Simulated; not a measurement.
InTe, DFT, PBEsol, all-electron PAW with datasets made for the crystal, scalar-relativistic, run on 1 thread of Arm Neoverse V1 on a shared host.

The cell comes from COD entry 1537681, which wasn't checked; take it as a given geometry. The listed cell was then made from it by scaling, straining or moving an atom.

Command: `dft run input.yaml --threads 1 --pin off --max-ram 3072MiB --backend cpu --events-out ev --progress --plain --runs-dir out`

```yaml
crystal:
  lattice:
    - [0.0, 2.885, 2.91385]
    - [2.885, 0.0, 2.91385]
    - [2.885, 2.885, 0.0]
  atoms:
    - { symbol: In, position: [0.0, 0.0, 0.0] }
    - { symbol: Te, position: [0.5, 0.5, 0.5] }
kpoints:
  mp_grid: { grid: [10, 10, 10] }
scf:
  occupations: { method: fermi_dirac, width: 0.03 }
hamiltonian:
  xc: pbesol
  pseudopotentials: { kind: all_electron, datasets: crystal }
output:
  forces: true
  stress: true
  eigenvalues: true
  efg: { contact_densities: true }
```

How large is the problem that the program sets up?

102 irreducible k-points, 411 plane waves at Γ, 14 bands.

Estimate the wall time and the peak memory.

12 s of wall time for 9 SCF iterations, with a peak of 0.56 GiB. Times on shared machines scatter by tens of per cent.

And the same cell and mesh by PAW (frozen-core files), asked for forces, stress, eigenvalues, efg, on the same hardware?

7.5 s, peak memory 0.43 GiB.
